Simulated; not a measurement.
The system is Cu3Pt.

```
CELL_PARAMETERS angstrom
3.71000 0.00000 0.00000
0.00000 3.71000 0.00000
0.00000 0.00000 3.71000
ATOMIC_POSITIONS crystal
Pt 0.00000 0.00000 0.00000
Cu 0.50000 0.50000 0.00000
Cu 0.50000 0.00000 0.50000
Cu 0.00000 0.50000 0.50000
```

| Quantity | Value |
| --- | --- |
| Program | unnamed code |
| Task | relaxation of cell and atoms |
| Functional | PBEsol |
| Potentials or basis | built-in PAW |
| Cutoff | 420 eV (not typed: the program's choice for these potentials) |
| k mesh | 7 × 7 × 7 |
| Occupations | fermi-dirac, width 0.05 eV |
| Spin | no spin polarisation |

At the start: volume 12.77 Å³/atom.

Problem. Where does the relaxation end?

Solution. It ends after 6 steps and the volume is 12.34 Å³/atom (-3.3 %); space group Pm-3m (No. 221, to 0.05 Å).

Step by step:
| step | energy change (eV) | largest force (eV/Å) | volume (Å³) |
| --- | --- | --- | --- |
| 1 | 0.0000 | 0.0000 | 51.06 |
| 2 | -0.0341 | 0.0000 | 49.53 |
| 3 | -0.0345 | 0.0000 | 49.36 |
| 4 | -0.0333 | 0.0000 | 49.36 |
| 5 | -0.0333 | 0.0000 | 49.38 |
| 6 | -0.0333 | 0.0000 | 49.38 |

Final structure:
```xyz
4
Lattice="3.6686 0.0000 0.0000 0.0000 3.6686 0.0000 0.0000 0.0000 3.6686" Properties=species:S:1:pos:R:3 pbc="T T T"
Pt    0.0000    0.0000    0.0000
Cu    1.8343    1.8343    0.0000
Cu    1.8343    0.0000    1.8343
Cu    0.0000    1.8343    1.8343
```

Caveat: the plane-wave basis is chosen anew once the cell has moved, so the energies of steps on either side of that aren't comparable; the PAW data sets come from PBE, with cores solved anew for the run's functional, which leaves a small shift of forces and pressure.

Time and hardware: the PBEsol cell relaxation behind this (4 atoms in its input) took 20 s of wall time on 2 threads of Intel Xeon at 2.5 GHz (Skylake/Cascade Lake), with a peak memory of 0.4 GiB. The command was `dft run input.yaml --threads 2 --pin off --max-ram 5632MiB --backend cpu --events-out ev --progress --plain --runs-dir out`. The host was shared with other jobs. The program was a development build.
